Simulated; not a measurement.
## BW2: the effect of functional

Crystal: BW2.

```
W B
1.0
    -2.78400    2.78400    2.37200
     2.78400   -2.78400    2.37200
     2.78400    2.78400   -2.37200
W B
4 2
Direct
  0.83080 0.66920 0.50000
  0.33080 0.83080 0.16160
  0.16920 0.33080 0.50000
  0.66920 0.16920 0.83840
  0.75000 0.75000 0.00000
  0.25000 0.25000 0.00000
```

Alike in all runs:

```yaml
Program: an electronic-structure code
Task: band structure
Potentials_or_basis: built-in PAW
k_mesh: 5 × 5 × 5
Occupations: fermi-dirac, width 0.05 eV
Spin: no spin polarisation
```

```csv
functional,cutoff,pressure (GPa),largest force (eV/Å)
LDA,420 eV (not typed: the program's choice for these potentials),-9.2,0.12
PBEsol,420 eV (not typed: the program's choice for these potentials),-3.4,0.16
RPBE,420 eV (not typed: the program's choice for these potentials),8.8,0.16
revPBE,420 eV (not typed: the program's choice for these potentials),?,?
BLYP,420 eV (not typed: the program's choice for these potentials),15.4,0.09
r2SCAN,500 eV (not typed: the program's choice for these potentials),0.2,0.14
```

Question: What does the run with functional revPBE give?

Answer: Pressure 7.7 GPa; largest force 0.16 eV/Å.

Caveats: the PAW data sets come from PBE, with cores solved anew for the run's functional, which leaves a small shift of forces and pressure.

Runs at the PBE level aren't shown here.

Wall times with 6 atoms in the input: PBEsol band structure, 12 s; RPBE band structure, 12 s; BLYP band structure, 12 s; LDA band structure, 19 s; revPBE band structure, 19 s; r2SCAN band structure, 25 s. They ran on 2 threads of Arm Neoverse N1. Each time covers all that its run computed. The hosts were shared, and the program was a development build.
